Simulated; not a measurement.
## Contact densities of MgPd against volume

```
Mg Pd
1.0
     3.16000    0.00000    0.00000
     0.00000    3.16000    0.00000
     0.00000    0.00000    3.16000
Mg Pd
1 1
Direct
  0.00000 0.00000 0.00000
  0.50000 0.50000 0.50000
```

Atoms are numbered in the order listed.

The cell is COD entry 1538006, as deposited and not checked against the literature; nothing was relaxed.

Spin polarisation is left out, and whether a magnetic state lies lower isn't shown here.

All numbers below come from DFT, PBEsol, all-electron PAW with datasets made for the crystal, scalar-relativistic.

Settings: a Γ-centred 12×12×12 k mesh, Fermi–Dirac smearing of 0.03 eV, cutoff 260 eV (chosen by the program for this cell), no spin polarisation.

The contact density is the mean electron density over the nuclear volume; its changes follow the s electrons' response to bonding and compression. Changes below are taken from the unscaled cell, where it is 7769.67 e/Å³ at Mg1, 864352 e/Å³ at Pd2.

The datasets are made afresh for each cell, so very small changes are uncertain.

(1) Does compression raise or lower the contact density at Pd2?

(2) Tabulate the changes with volume.

## Answers

(1) It raises it, by 9.51 e/Å³ over the whole range.

(2) 
```csv
V/V(cell),P (GPa),Δρ(0) Mg1 (e/Å³),Δρ(0) Pd2 (e/Å³)
0.9400,5.1,0.31,4.98
0.9600,2.6,0.20,3.28
0.9800,0.3,0.10,1.61
0.9900,-0.8,0.05,0.80
1.0000,-1.8,0.00,0.00
1.0100,-2.7,-0.05,-0.79
1.0200,-3.6,-0.09,-1.56
1.0400,-5.3,-0.18,-3.10
1.0600,-6.7,-0.26,-4.53
```

Timing: 9 timed runs behind this (inputs of 2 atoms) took 5 to 8.4 s of wall time each (median 5.1 s), on one thread of Arm Neoverse V2. Launch command: `dft run input.yaml --threads 1 --pin off --max-ram 3072MiB --backend cpu --events-out ev --progress --plain --runs-dir out`. The hosts were shared with other jobs. The program was a development build.
